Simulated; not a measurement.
## InRh: levels along high-symmetry lines

```
CELL_PARAMETERS angstrom
3.19600 0.00000 0.00000
0.00000 3.19600 0.00000
0.00000 0.00000 3.19600
ATOMIC_POSITIONS crystal
In 0.50000 0.50000 0.50000
Rh 0.00000 0.00000 0.00000
```

Atoms are numbered in the order listed.

The conventional cell has a = 3.196 Å, b = 3.196 Å, c = 3.196 Å, α = 90.00°, β = 90.00°, γ = 90.00°. In (atom 1) has 8 Rh at 2.77 Å as nearest neighbours. Around Rh (atom 2) lie 8 In at 2.77 Å.

The cell is COD entry 1539275, as deposited and not checked against the literature; nothing was relaxed.

Spin–orbit coupling is left out, though it moves levels of the heavy atoms by tenths of an eV or more.

Level of theory: DFT, PBEsol, all-electron LAPW, scalar-relativistic.

Numerical set-up: a Γ-centred 10×10×10 k mesh, Fermi–Dirac smearing of 0.03 eV, basis error target 1 meV/atom, no spin polarisation.

Points in fractions of the reciprocal vectors of this cell: Γ (0, 0, 0), X (0, 0.5, 0), M (0.5, 0.5, 0), R (0.5, 0.5, 0.5). The path joins them by straight lines in the order Γ–X–M–Γ–R–X–R–M; legs that retrace an earlier one aren't tabulated. Energies are in eV from the Fermi level.

Q: Metal or insulator at this level of theory?

A: No gap opens: metallic or semimetallic.

Q: Tabulate bands 20 to 27, counted from the lowest band of the run, along the path.

A: 
```json
{"k (1/Å)": "0.00", "point": "Γ", "band 20": "-3.43", "band 21": "-3.43", "band 22": "-1.25", "band 23": "-1.25", "band 24": "-1.25", "band 25": "4.51", "band 26": "4.51", "band 27": "4.51"}
{"k (1/Å)": "0.14", "point": "", "band 20": "-3.43", "band 21": "-3.42", "band 22": "-1.35", "band 23": "-1.35", "band 24": "-1.26", "band 25": "3.99", "band 26": "4.72", "band 27": "4.72"}
{"k (1/Å)": "0.28", "point": "", "band 20": "-3.43", "band 21": "-3.40", "band 22": "-1.60", "band 23": "-1.60", "band 24": "-1.28", "band 25": "2.83", "band 26": "5.29", "band 27": "5.29"}
{"k (1/Å)": "0.42", "point": "", "band 20": "-3.48", "band 21": "-3.43", "band 22": "-1.91", "band 23": "-1.91", "band 24": "-1.30", "band 25": "1.63", "band 26": "6.14", "band 27": "6.14"}
{"k (1/Å)": "0.56", "point": "", "band 20": "-3.80", "band 21": "-3.44", "band 22": "-2.21", "band 23": "-2.21", "band 24": "-1.33", "band 25": "0.70", "band 26": "7.19", "band 27": "7.19"}
{"k (1/Å)": "0.70", "point": "", "band 20": "-4.48", "band 21": "-3.44", "band 22": "-2.46", "band 23": "-2.46", "band 24": "-1.35", "band 25": "0.20", "band 26": "8.38", "band 27": "8.38"}
{"k (1/Å)": "0.84", "point": "", "band 20": "-5.42", "band 21": "-3.44", "band 22": "-2.61", "band 23": "-2.61", "band 24": "-1.37", "band 25": "0.04", "band 26": "9.67", "band 27": "9.67"}
{"k (1/Å)": "0.98", "point": "X", "band 20": "-6.25", "band 21": "-3.44", "band 22": "-2.66", "band 23": "-2.66", "band 24": "-1.37", "band 25": "0.01", "band 26": "10.08", "band 27": "10.73"}
{"k (1/Å)": "1.12", "point": "", "band 20": "-6.14", "band 21": "-3.39", "band 22": "-2.65", "band 23": "-2.62", "band 24": "-1.40", "band 25": "0.01", "band 26": "8.94", "band 27": "10.31"}
{"k (1/Å)": "1.26", "point": "", "band 20": "-5.83", "band 21": "-3.25", "band 22": "-2.60", "band 23": "-2.51", "band 24": "-1.46", "band 25": "0.00", "band 26": "7.37", "band 27": "8.68"}
{"k (1/Å)": "1.40", "point": "", "band 20": "-5.34", "band 21": "-3.04", "band 22": "-2.53", "band 23": "-2.35", "band 24": "-1.56", "band 25": "-0.03", "band 26": "5.93", "band 27": "7.13"}
{"k (1/Å)": "1.54", "point": "", "band 20": "-4.71", "band 21": "-2.80", "band 22": "-2.47", "band 23": "-2.16", "band 24": "-1.66", "band 25": "-0.09", "band 26": "4.68", "band 27": "5.73"}
{"k (1/Å)": "1.69", "point": "", "band 20": "-4.00", "band 21": "-2.57", "band 22": "-2.43", "band 23": "-1.99", "band 24": "-1.74", "band 25": "-0.23", "band 26": "3.72", "band 27": "4.60"}
{"k (1/Å)": "1.83", "point": "", "band 20": "-3.35", "band 21": "-2.43", "band 22": "-2.41", "band 23": "-1.86", "band 24": "-1.80", "band 25": "-0.43", "band 26": "3.11", "band 27": "3.84"}
{"k (1/Å)": "1.97", "point": "M", "band 20": "-3.05", "band 21": "-2.41", "band 22": "-2.41", "band 23": "-1.82", "band 24": "-1.82", "band 25": "-0.55", "band 26": "2.90", "band 27": "3.58"}
{"k (1/Å)": "2.16", "point": "", "band 20": "-3.54", "band 21": "-2.53", "band 22": "-2.39", "band 23": "-1.89", "band 24": "-1.80", "band 25": "-0.28", "band 26": "3.08", "band 27": "4.27"}
{"k (1/Å)": "2.36", "point": "", "band 20": "-4.00", "band 21": "-2.78", "band 22": "-2.51", "band 23": "-2.02", "band 24": "-1.73", "band 25": "0.38", "band 26": "3.12", "band 27": "6.26"}
{"k (1/Å)": "2.56", "point": "", "band 20": "-3.84", "band 21": "-3.02", "band 22": "-2.64", "band 23": "-2.10", "band 24": "-1.62", "band 25": "1.29", "band 26": "3.15", "band 27": "8.68"}
{"k (1/Å)": "2.76", "point": "", "band 20": "-3.50", "band 21": "-3.21", "band 22": "-2.51", "band 23": "-2.01", "band 24": "-1.50", "band 25": "2.32", "band 26": "3.29", "band 27": "7.29"}
{"k (1/Å)": "2.96", "point": "", "band 20": "-3.41", "band 21": "-3.34", "band 22": "-1.97", "band 23": "-1.75", "band 24": "-1.38", "band 25": "3.35", "band 26": "3.64", "band 27": "5.93"}
{"k (1/Å)": "3.16", "point": "", "band 20": "-3.42", "band 21": "-3.41", "band 22": "-1.45", "band 23": "-1.42", "band 24": "-1.29", "band 25": "4.18", "band 26": "4.18", "band 27": "4.91"}
{"k (1/Å)": "3.36", "point": "Γ", "band 20": "-3.43", "band 21": "-3.43", "band 22": "-1.25", "band 23": "-1.25", "band 24": "-1.25", "band 25": "4.51", "band 26": "4.51", "band 27": "4.51"}
{"k (1/Å)": "3.60", "point": "", "band 20": "-3.40", "band 21": "-3.40", "band 22": "-1.57", "band 23": "-1.39", "band 24": "-1.39", "band 25": "4.34", "band 26": "4.37", "band 27": "4.37"}
{"k (1/Å)": "3.84", "point": "", "band 20": "-3.31", "band 21": "-3.31", "band 22": "-2.14", "band 23": "-1.76", "band 24": "-1.76", "band 25": "4.05", "band 26": "4.05", "band 27": "4.05"}
{"k (1/Å)": "4.09", "point": "", "band 20": "-3.21", "band 21": "-3.21", "band 22": "-2.36", "band 23": "-2.16", "band 24": "-2.16", "band 25": "3.73", "band 26": "3.73", "band 27": "3.75"}
{"k (1/Å)": "4.33", "point": "", "band 20": "-3.57", "band 21": "-3.57", "band 22": "-1.99", "band 23": "-1.99", "band 24": "-1.80", "band 25": "3.25", "band 26": "3.55", "band 27": "3.55"}
{"k (1/Å)": "4.57", "point": "", "band 20": "-4.18", "band 21": "-4.18", "band 22": "-1.38", "band 23": "-1.38", "band 24": "-0.31", "band 25": "2.24", "band 26": "3.59", "band 27": "3.59"}
{"k (1/Å)": "4.82", "point": "", "band 20": "-4.66", "band 21": "-4.66", "band 22": "-0.76", "band 23": "-0.76", "band 24": "0.76", "band 25": "2.16", "band 26": "3.89", "band 27": "3.89"}
{"k (1/Å)": "5.06", "point": "R", "band 20": "-4.84", "band 21": "-4.84", "band 22": "-0.49", "band 23": "-0.49", "band 24": "0.21", "band 25": "4.23", "band 26": "4.23", "band 27": "4.23"}
{"k (1/Å)": "5.26", "point": "", "band 20": "-4.72", "band 21": "-4.72", "band 22": "-0.75", "band 23": "-0.59", "band 24": "0.60", "band 25": "2.86", "band 26": "3.19", "band 27": "4.63"}
{"k (1/Å)": "5.46", "point": "", "band 20": "-4.47", "band 21": "-4.39", "band 22": "-1.33", "band 23": "-0.97", "band 24": "1.06", "band 25": "1.37", "band 26": "2.42", "band 27": "5.62"}
{"k (1/Å)": "5.65", "point": "", "band 20": "-4.34", "band 21": "-3.93", "band 22": "-1.99", "band 23": "-1.55", "band 24": "0.09", "band 25": "0.55", "band 26": "3.60", "band 27": "6.22"}
{"k (1/Å)": "5.85", "point": "", "band 20": "-4.75", "band 21": "-3.44", "band 22": "-2.58", "band 23": "-1.75", "band 24": "-0.99", "band 25": "0.20", "band 26": "5.31", "band 27": "6.79"}
{"k (1/Å)": "6.05", "point": "", "band 20": "-5.47", "band 21": "-3.05", "band 22": "-3.03", "band 23": "-1.87", "band 24": "-1.58", "band 25": "0.05", "band 26": "7.19", "band 27": "7.66"}
{"k (1/Å)": "6.25", "point": "", "band 20": "-6.04", "band 21": "-3.34", "band 22": "-2.76", "band 23": "-2.46", "band 24": "-1.42", "band 25": "0.01", "band 26": "8.85", "band 27": "9.14"}
{"k (1/Å)": "6.45", "point": "X", "band 20": "-6.25", "band 21": "-3.44", "band 22": "-2.66", "band 23": "-2.66", "band 24": "-1.37", "band 25": "0.01", "band 26": "10.08", "band 27": "10.73"}
{"k (1/Å)": "7.84", "point": "R", "band 20": "-4.84", "band 21": "-4.84", "band 22": "-0.49", "band 23": "-0.49", "band 24": "0.21", "band 25": "4.23", "band 26": "4.23", "band 27": "4.23"}
{"k (1/Å)": "7.98", "point": "", "band 20": "-4.78", "band 21": "-4.78", "band 22": "-0.67", "band 23": "-0.49", "band 24": "0.42", "band 25": "3.56", "band 26": "3.56", "band 27": "4.09"}
{"k (1/Å)": "8.12", "point": "", "band 20": "-4.60", "band 21": "-4.60", "band 22": "-1.12", "band 23": "-0.50", "band 24": "0.94", "band 25": "2.51", "band 26": "2.51", "band 27": "3.87"}
{"k (1/Å)": "8.26", "point": "", "band 20": "-4.32", "band 21": "-4.32", "band 22": "-1.69", "band 23": "-0.51", "band 24": "1.46", "band 25": "1.46", "band 26": "1.58", "band 27": "3.72"}
{"k (1/Å)": "8.40", "point": "", "band 20": "-3.92", "band 21": "-3.92", "band 22": "-2.24", "band 23": "-0.53", "band 24": "0.47", "band 25": "0.47", "band 26": "2.16", "band 27": "3.64"}
{"k (1/Å)": "8.54", "point": "", "band 20": "-3.43", "band 21": "-3.43", "band 22": "-2.68", "band 23": "-0.54", "band 24": "-0.45", "band 25": "-0.45", "band 26": "2.58", "band 27": "3.60"}
{"k (1/Å)": "8.68", "point": "", "band 20": "-2.95", "band 21": "-2.86", "band 22": "-2.86", "band 23": "-1.28", "band 24": "-1.28", "band 25": "-0.55", "band 26": "2.82", "band 27": "3.58"}
{"k (1/Å)": "8.82", "point": "M", "band 20": "-3.05", "band 21": "-2.41", "band 22": "-2.41", "band 23": "-1.82", "band 24": "-1.82", "band 25": "-0.55", "band 26": "2.90", "band 27": "3.58"}
```

Timing: the run behind this (2 atoms in its input) took 38 s of wall time on one thread of Intel Xeon Platinum 8259CL (Skylake/Cascade Lake), with a peak memory of 0.42 GiB. Launch command: `dft run input.yaml --threads 1 --pin off --max-ram 3072MiB --backend cpu --events-out ev --progress --plain --runs-dir out`. The host was shared with other jobs. The program was a development build.
